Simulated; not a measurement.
Input and command of a plane-wave DFT calculation:

```yaml
crystal:
  lattice:
    - [3.1547864707, 0.0, 0.0]
    - [0.0, 3.1547864707, 0.0]
    - [0.0, 0.0, 3.1547864707]
  atoms:
    - { symbol: Ta, position: [0.5, 0.5, 0.5] }
    - { symbol: Ru, position: [0.0, 0.0, 0.0] }
basis:
  ecutwfc: 500
kpoints:
  mp_grid: { grid: [14, 14, 14] }
hamiltonian:
  xc: r2scan
scf:
  occupations: { method: gaussian, width: 0.1 }
output:
  forces: true
  stress: true
  eigenvalues: true
  write_density: true
  write_potential: true
  elf: true
  volumetric_format: npy
relax:
  adjacent_minimum: "off"
  f_tol: 0.01
  max_steps: 60
  cell: { stress_tol: 0.1 }
```

```bash
dft run input.yaml --threads 1 --pin off --max-ram 2560MiB --backend cpu --events-out ev --progress --plain --runs-dir out
```

Processor: Arm Neoverse V1, 1 thread, on a host shared with other jobs.

**Question.** Estimate time, memory and problem size.

**Answer.** About 22 s on 1 thread of Arm Neoverse V1, on a shared host, peak memory 0.44 GiB. It solves 19 bands at 120 k points (the mesh reduced by symmetry) with about 799 plane waves (on the last cell), in 12 SCF iterations over 2 ionic steps.
